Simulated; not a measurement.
A first try at a convergence test of the k-point mesh of Cu2Se, space group F-43m, using the program, Python API.

`kconv_cu2se.py`
```python
import dft as az
import pandas as pd


def main() -> None:
    structure = (
        az.Lattice.fcc(5.84)
        .space_group(216)
        .atom('Cu', [0.25, 0.25, 0.75])
        .atom('Cu', [0.5, 0.0, 0.0])
        .atom('Se', [0.0, 0.0, 0.0])
        .primitive()
    )

    setup = structure.calculation().occupations(az.OccupationsMethod.FIXED).basis(450).functional('pbe').stress()

    rows = []
    for value in [(2, 2, 2), (3, 3, 3), (4, 4, 4), (5, 5, 5), (7, 7, 7), (8, 8, 8)]:
        summary = setup.kpoints(*value).run().report
        rows.append((value, summary['free_energy_ev'] / len(summary['lattice']['sites']), summary['n_iterations'], sum(summary['stress_gpa'][i][i] for i in range(3)) / 3, summary['n_kpoints']))

    table = pd.DataFrame(rows, columns=['mesh', 'F/atom (eV)', 'iterations', 'P (GPa)', 'k-points'])
    print(table.round(5).to_string(index=False))

    for row in rows[:-1]:
        shift = 1000 * (row[1] - rows[-1][1])
        print(f'{row[0]}: {shift:+.2f} meV/atom' + ('  (within 2 meV)' if abs(shift) < 2 else ''))


if __name__ == '__main__':
    main()
```

```console
$ python kconv_cu2se.py
RunWarning: iter 2: σ=0 fill of 27 bands saw a band overlap (occupied 12.3180 eV > unoccupied 11.5523 eV) — on an unconverged iterate often a transient of an unconverged empty band; one that stands at the close is told there (band_overlap_at_count); if the run fails to converge, the spectrum is likely genuinely [...]
RunWarning: a fill by count may have filled part of one level: at k-index 0 the highest filled band, 11.963843 eV, and the lowest empty band, 11.963843 eV, stand 7.105e-15 eV apart, within the solve's uncertainty, 3.162e-4 eV. If they are one level, whatever splits it, however little, can move the result. A smearing [...]
RunWarning: the bands overlap at the fill by count (27 filled at each k-point of a channel): the highest filled level, 12.139237 eV at k-index 1, stands 0.2096 eV over the lowest empty one, 11.929624 eV at k-index 2, so that a fill of the lowest levels lies lower and no gap is reported. A metal, or a carrier in a [...]
     mesh  F/atom (eV)  iterations  P (GPa)  k-points
(2, 2, 2)  -6239.25491           9  4.74550         3
(3, 3, 3)  -6239.64494           8 -0.09702         4
(4, 4, 4)  -6239.72671           7 -1.04653         8
(5, 5, 5)  -6239.75079           7 -1.37241        10
(7, 7, 7)  -6239.76255           7 -1.54607        20
(8, 8, 8)  -6239.76402           7 -1.56845        29
(2, 2, 2): +509.12 meV/atom
(3, 3, 3): +119.09 meV/atom
(4, 4, 4): +37.32 meV/atom
(5, 5, 5): +13.23 meV/atom
(7, 7, 7): +1.47 meV/atom  (within 2 meV)
```
(Warnings from the package without file and line, shortened, repeats left out.)

The script ran to its end, but the result can't be trusted. Why?

The fault: fixed occupations, though the bands overlap at this level of theory. Mended:

```diff
--- before
+++ after
@@ -14,3 +14,3 @@
 
-    setup = structure.calculation().occupations(az.OccupationsMethod.FIXED).basis(450).functional('pbe').stress()
+    setup = structure.calculation().occupations('fermi_dirac', width=0.1).basis(450).functional('pbe').stress()
```

The mended script runs so:

```console
$ python kconv_cu2se.py
     mesh  F/atom (eV)  iterations  P (GPa)  k-points
(2, 2, 2)  -6239.33327          12  4.50581         3
(3, 3, 3)  -6239.65501           8 -0.10528         4
(4, 4, 4)  -6239.73668           7 -1.05860         8
(5, 5, 5)  -6239.75622          10 -1.38317        10
(7, 7, 7)  -6239.76618           7 -1.53027        20
(8, 8, 8)  -6239.76708           7 -1.53823        29
(2, 2, 2): +433.81 meV/atom
(3, 3, 3): +112.07 meV/atom
(4, 4, 4): +30.40 meV/atom
(5, 5, 5): +10.86 meV/atom
(7, 7, 7): +0.89 meV/atom  (within 2 meV)
```

Caveats:
- Pressure is positive in compression.
- The structure is a deposited one; some such entries were measured under pressure or heat, so a shift against it needn't be the functional's error alone.
- Shifts are counted from the finest mesh, which is itself no proven limit.
- Timing: 14 s on 1 thread of Arm Neoverse V1, on a shared host, peak memory 0.46 GiB.

(Lines on the test bed's own set-up are left out of the output.)
